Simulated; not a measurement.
## PtS: band structure with r2SCAN

Crystal: PtS.

```
CELL_PARAMETERS angstrom
3.49446 0.00000 0.00000
0.00000 3.49446 0.00000
0.00000 0.00000 6.11629
ATOMIC_POSITIONS crystal
Pt 0.00000 0.50000 0.00000
Pt 0.50000 0.00000 0.50000
S 0.00000 0.00000 0.25000
S 0.00000 0.00000 0.75000
```

The cell comes from a database or a generator and needn't be the stable form of this composition.

```json
{
 "Program": "unnamed code",
 "Task": "band structure",
 "Functional": "r2SCAN",
 "Potentials or basis": "all-electron LAPW, scalar-relativistic",
 "Cutoff": "281 eV (chosen from the basis error)",
 "Basis error allowed": "0.002 eV/atom",
 "k mesh": "8 × 8 × 5",
 "Occupations": "fermi-dirac, width 0.05 eV",
 "Spin": "no spin polarisation"
}
```

```json
{
 "Pressure": "0.0 GPa",
 "Band gap on the k mesh": "0.81 eV, direct",
 "Band gap along the path": "0.81 eV, direct"
}
```

Stress tensor (GPa, compression positive):
```
 0.02  0.00  0.00
 0.00  0.02  0.00
 0.00  0.00 -0.15
```

Levels at the corners of the path, in eV from the valence-band top:
| point | band 54 | band 55 | band 56 | band 57 | band 58 | band 59 |
| --- | --- | --- | --- | --- | --- | --- |
| Γ | -1.88 | -1.82 | -1.42 | 3.78 | 3.78 | 4.21 |
| X | -0.90 | -0.43 | -0.27 | 1.70 | 2.97 | 3.16 |
| M | -1.91 | 0.00 | 0.00 | 0.81 | 1.70 | 4.66 |
| Γ | -1.88 | -1.82 | -1.42 | 3.78 | 3.78 | 4.21 |
| Z | -1.98 | -0.27 | -0.27 | 1.80 | 1.80 | 6.24 |
| R | -1.88 | -1.81 | -0.51 | 2.48 | 3.82 | 4.24 |
| A | -1.06 | -0.21 | -0.21 | 2.08 | 2.08 | 3.76 |
| Z | -1.98 | -0.27 | -0.27 | 1.80 | 1.80 | 6.24 |

It took 40 s on 2 threads of Intel(R) Xeon(R) Platinum 8259CL CPU @ 2.50GHz (Skylake/Cascade Lake) (shared host), peak memory 0.74 GiB.

Caveat: spin-orbit coupling is left out, which moves the levels of the heavy elements. r2SCAN opens gaps a little over a GGA but as a rule still falls short of measured ones.
